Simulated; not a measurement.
SbPt$_{7}$: do energies and stresses tell the same story?

Level of theory: DFT PBE, scalar-relativistic, plane waves, PAW.

Cutoff 420 eV; k points 8×8×8 on the computed 8-atom cell (Γ-centred); Gaussian smearing, width 0.10 eV; no spin polarisation.

Relaxed cell: Fm-3m, a = 8.050 Å, b = 8.050 Å, c = 8.050 Å, α = 90.00°, β = 90.00°, γ = 90.00°, 8 atoms in the primitive cell. Whether it is the stable form of this composition wasn't checked.

Energies at zero smearing and pressures from the stress tensor, at volumes with shape and atoms relaxed:
```json
{"V (Å³/atom)": "14.348", "E − E(first) (meV/atom)": "0.00", "P (GPa)": "39.15"}
{"V (Å³/atom)": "14.837", "E − E(first) (meV/atom)": "-99.32", "P (GPa)": "26.39"}
{"V (Å³/atom)": "15.326", "E − E(first) (meV/atom)": "-163.15", "P (GPa)": "15.84"}
{"V (Å³/atom)": "15.815", "E − E(first) (meV/atom)": "-197.68", "P (GPa)": "7.13"}
{"V (Å³/atom)": "16.305", "E − E(first) (meV/atom)": "-208.03", "P (GPa)": "-0.04"}
{"V (Å³/atom)": "16.794", "E − E(first) (meV/atom)": "-198.48", "P (GPa)": "-5.94"}
{"V (Å³/atom)": "17.283", "E − E(first) (meV/atom)": "-172.56", "P (GPa)": "-10.80"}
{"V (Å³/atom)": "17.935", "E − E(first) (meV/atom)": "-117.56", "P (GPa)": "-15.91"}
```

Task: Check P = −dE/dV between neighbouring volumes, and get the bulk modulus from the pressures alone.

Result: With 1 eV/Å³ = 160.2 GPa:
```json
{"middle V (Å³/atom)": "14.593", "−ΔE/ΔV (GPa)": "32.531", "mean P (GPa)": "32.768"}
{"middle V (Å³/atom)": "15.082", "−ΔE/ΔV (GPa)": "20.907", "mean P (GPa)": "21.114"}
{"middle V (Å³/atom)": "15.571", "−ΔE/ΔV (GPa)": "11.311", "mean P (GPa)": "11.488"}
{"middle V (Å³/atom)": "16.060", "−ΔE/ΔV (GPa)": "3.389", "mean P (GPa)": "3.548"}
{"middle V (Å³/atom)": "16.549", "−ΔE/ΔV (GPa)": "-3.127", "mean P (GPa)": "-2.991"}
{"middle V (Å³/atom)": "17.038", "−ΔE/ΔV (GPa)": "-8.490", "mean P (GPa)": "-8.370"}
{"middle V (Å³/atom)": "17.609", "−ΔE/ΔV (GPa)": "-13.511", "mean P (GPa)": "-13.352"}
```

The two differ by 0.24 GPa at most. The mean of two end pressures misses the average over a step by about ΔV² P″/12, up to 0.20 GPa here; with that taken off 0.04 GPa remains. The stress is the derivative of the free energy, not of the energy at zero smearing, and with free energies 0.00 GPa remains. Around V = 16.305 Å³/atom, the two neighbours give B = −V ΔP/ΔV = 16.305 × 13.08 / 0.978 = 218.0 GPa, against B0 = 216.9 GPa from the Birch–Murnaghan fit of the energies.

Spin–orbit coupling is left out, which can shift energies with elements as heavy as these.

Wall time of the runs with 8 atoms in the input, where recorded: PBE single point (8 runs), 7.7 to 86 s each; PBE cell relaxation, 62 s. They ran on 2 threads of Intel Xeon Platinum 8259CL (Skylake/Cascade Lake). Launch command: `dft run input.yaml --threads 2 --pin off --max-ram 5120MiB --backend cpu --events-out ev --progress --plain --runs-dir out`. The times give a sense of scale, and aren't a controlled comparison. The hosts were shared, so the times are rough. The program was a development build.
